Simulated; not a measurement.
## Compressing HfS

All numbers below come from DFT PBE, scalar-relativistic, plane waves, PAW. Run with 420 eV cutoff, 15×15×12 k-mesh, Gaussian smearing of 0.10 eV, no spin polarisation.

The relaxed crystal:

```
CELL_PARAMETERS angstrom
3.39806 0.00000 0.00000
-1.69903 2.94281 0.00000
0.00000 0.00000 3.45186
ATOMIC_POSITIONS crystal
Hf 0.00000 0.00000 0.00000
S 0.66667 0.33333 0.50000
```

Cell and atoms are relaxed at each pressure within the symmetry of the start, at zero temperature, so transitions that lower the symmetry aren't seen. The k-mesh given is that at zero pressure and may differ at others. a, b and c are the lengths of the cell vectors above.

Spin–orbit coupling is left out, which can shift energies with elements as heavy as these.

| P (GPa) | V (Å³/atom) | V/V0 | a (Å) | b (Å) | c (Å) |
| --- | --- | --- | --- | --- | --- |
| -3 | 17.63 | 1.021 | 3.425 | 3.425 | 3.471 |
| 0 | 17.26 | 1.000 | 3.398 | 3.398 | 3.452 |
| 3 | 16.93 | 0.981 | 3.373 | 3.373 | 3.436 |
| 8 | 16.44 | 0.952 | 3.336 | 3.336 | 3.412 |
| 15 | 15.86 | 0.919 | 3.290 | 3.290 | 3.385 |
| 30 | 14.89 | 0.863 | 3.210 | 3.210 | 3.337 |
| 60 | 13.53 | 0.784 | 3.089 | 3.089 | 3.275 |

Problem. What bulk modulus and pressure derivative fit these points?

Solution. A third-order Birch–Murnaghan fit gives B0 = 150 GPa and B0' = 4.1.

Problem. Which cell vector or vectors give way most up to 60 GPa?

Solution. a and b: the changes are a -9.1 %, b -9.1 %, c -5.1 %.

Run times: 7 of the runs behind this (inputs of 2 atoms) took 55 to 92 s of wall time each (median 62 s), on one thread of AMD EPYC 7571 (where recorded). For example: PBE cell relaxation, 92 s. Launch command of the longest: `dft run input.yaml --threads 1 --pin off --max-ram 2560MiB --backend cpu --events-out ev --progress --plain --runs-dir out`. Some hosts were shared with other jobs. The program was a development build.
